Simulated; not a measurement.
**Structure relaxation of CrNi2**

The calculation used DFT PBE, scalar-relativistic, plane waves, PAW.

The start is a database structure of CrNi2, space group Immm (No. 71).

The final relaxation ran on this input, with the default PAW datasets:

```yaml
crystal:
  lattice:
    - [-1.2384758917, 1.7843296181, 3.7116616519]
    - [1.2384758917, -1.7843296181, 3.7116616519]
    - [1.2384758917, 1.7843296181, -3.7116616519]
  atoms:
    - { symbol: Cr, position: [0.0, 0.0, 0.0] }
    - { symbol: Ni, position: [0.6661097267, 0.6661097267, 0.0] }
    - { symbol: Ni, position: [0.3338902733, 0.3338902733, 0.0] }
basis:
  ecutwfc: 420
kpoints:
  mp_grid: { grid: [22, 22, 22] }
hamiltonian:
  xc: pbe
scf:
  occupations: { method: gaussian, width: 0.1 }
output:
  forces: true
  stress: true
  eigenvalues: true
relax:
  adjacent_minimum: "off"
  f_tol: 0.01
  max_steps: 80
  cell: { stress_tol: 0.05 }
```

Launched as:

```bash
dft run input.yaml --threads 4 --pin off --max-ram 10240MiB --backend cpu --events-out ev --progress --plain --runs-dir out
```

Time: 2.6 min on 4 threads of AMD EPYC 7R43 64-Core Processor (Zen 3), on a shared host, peak memory 1.4 GiB.

End of the output:

```
SCF converged after 7 iterations
Free energy (F): -15057.270314 eV
Harris-Foulkes:  -15057.270314 eV  (|F-HF|=0.00e0)
Internal energy: -15057.254302 eV  (E = F + TS)
E sigma→0 (E₀):  -15057.262308 eV
Entropy (-TS):   -0.016011 eV (-5.337 meV/atom)
Fermi energy:    19.039525 eV
--- Per-component energies (eV) ---
  E_band       = -696.497213
  E_kinetic    = 908.782372
  E_local      = -8123.239744  (includes V_loc(G=0)·N_el)
  E_nonlocal   = 1344.557675
  E_hartree    = 3427.556366
  E_xc         = -310.811174
  E_vxc        = -398.945663  (∫ρ·V_xc dr)
  E_paw        = -4450.338418  (= ΣΔE_a)
  E_vpaw       = -1282.765967  (= ΣTr[D̂ρ^β])
  E_aug_tail   = 0.001381  (compensation charges beyond the density's cutoff)
  E_ewald      = -7853.762759
  E_smearing   = -0.016011  (= −TS)
  E_closure    =  0.000000  (closes the sum)
  Σ components = -15057.270314   (vs F -15057.270314, Δ=0.00e0)
--- Forces (eV/Å), atoms counted from 1 ---
  atom   1  Cr     0.00000000     0.00000000     0.00000000
  atom   2  Ni     0.00000000     0.00000000    -0.00002113
  atom   3  Ni     0.00000000     0.00000000     0.00002113
  max |Σ_I F_I| component: 4.14e-30 eV/Å
--- Stress (GPa, compression-positive) ---
       -0.010172       0.000000       0.000000
        0.000000      -0.000883       0.000000
        0.000000       0.000000       0.000832
  P = ⅓ Tr σ = -0.0034 GPa (-0.034 kbar)
--- Relaxed structure (3 steps of the walk, 3 accepted, 1 SCFs on fresh bases) ---
  F+E_penalty+E_count = -15057.27031352 eV   max|allowed force component| = 2.113e-5 eV/Å   (the final SCF, on the basis selected at the relaxed cell)
  cell:  # Å, volume = 32.8240 Å³
    - [-1.238425, 1.785179, 3.711763]
    - [1.238425, -1.785179, 3.711763]
    - [1.238425, 1.785179, -3.711763]
  atoms:
    - { symbol: Cr, position: [0.0, 0.0, 0.0] }
    - { symbol: Ni, position: [0.666047, 0.666047, 0.0] }
    - { symbol: Ni, position: [0.333953, 0.333953, 0.0] }
```

Total energies depend on the potentials used, so only differences within one code and one set of settings carry meaning.

The result has space group Immm (No. 71). Around Cr lie 2 Cr at 2.48 Å and 10 Ni at 2.48–2.50 Å; Ni has 7 Ni at 2.47–2.50 Å and 5 Cr at 2.48–2.50 Å.

Against the elements it lies at -0.02 eV/atom. Energies over the elements count from the elements' standard structures at the same level, with no empirical corrections.

For metals, differences of a few meV/atom aren't resolved.

A structure relaxed within its symmetry needn't be a true minimum.